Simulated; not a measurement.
## NbW: relaxation of cell and atoms with PBEsol

Crystal: NbW.

```
W Nb
1.0
     1.61743   -2.27363    0.00000
     1.61743    2.27363    0.00000
     0.00000    0.00000    4.59849
W Nb
1 1
Cartesian
  1.6174 0.0000 2.2992
  0.0000 0.0000 0.0000
```

The cell comes from a database or a generator and needn't be the stable form of this composition.

```
Program               : unnamed code
Task                  : relaxation of cell and atoms
Functional            : PBEsol
Potentials or basis   : built-in PAW
Cutoff                : 420 eV (not typed: the program's choice for these potentials)
k mesh                : 10 × 10 × 6
Occupations           : fermi-dirac, width 0.05 eV
Spin                  : no spin polarisation
Target pressure       : 10 GPa
Target pressure (GPa) : 10
```

* Relaxed volume: 15.83 Å³/atom
* Relaxed cell: a = 2.734 Å, b = 2.734 Å, c = 4.491 Å, α = 90.00°, β = 90.00°, γ = 109.36°
* Space group after relaxing (to 0.05 Å): Cmmm (No. 65)
* Energy change on relaxing (the enthalpy is what falls): +7.7 meV/atom
* Ionic steps: 7
* Pressure after relaxing: 10.0 GPa
* Band gap on the k mesh: none (metal or under the smearing width)

The path:
```
step  energy change (eV)  largest force (eV/Å)  volume (Å³)
   1              0.0000                0.0000        33.82
   2              0.0022                0.0000        31.90
   3              0.0146                0.0000        31.67
   4              0.0151                0.0000        31.66
   5              0.0151                0.0000        31.66
   6              0.0149                0.0000        31.67
   7              0.0154                0.0000        31.67
```

Final structure:
```
W Nb
1.0
     1.58064   -2.23061    0.00000
     1.58064    2.23061    0.00000
     0.00000    0.00000    4.49085
W Nb
1 1
Direct
  0.50000 0.50000 0.50000
  0.00000 0.00000 0.00000
```

Levels at points of the mesh, in eV from the Fermi level:
| k point | band 12 | band 13 | band 14 | band 15 | band 16 | band 17 |
| --- | --- | --- | --- | --- | --- | --- |
| (0.00, 0.00, 0.00) | -0.17 | -0.14 | -0.12 | 2.12 | 2.98 | 3.14 |
| (0.00, 0.00, -0.50) | -1.11 | -0.97 | -0.51 | 2.29 | 2.33 | 2.99 |
| (0.00, -0.50, 0.00) | -2.03 | -0.98 | -0.91 | 2.53 | 3.26 | 3.78 |
| (0.00, -0.50, -0.50) | -2.32 | 1.73 | 2.60 | 3.20 | 3.21 | 4.08 |
| (-0.50, -0.50, 0.00) | -2.52 | 2.15 | 3.21 | 4.13 | 6.13 | 6.17 |
| (-0.50, -0.50, -0.50) | -2.50 | 0.10 | 0.68 | 0.82 | 1.86 | 6.41 |

It took 17 s on 2 threads of Arm Neoverse V2, on a shared host, peak memory 0.37 GiB.

Caveat: the plane-wave basis is chosen anew once the cell has moved, so the energies of steps on either side of that aren't comparable; the PAW data sets come from PBE, with cores solved anew for the run's functional, which leaves a small shift of forces and pressure. The run has no spin-orbit coupling, so splittings on W are missing.
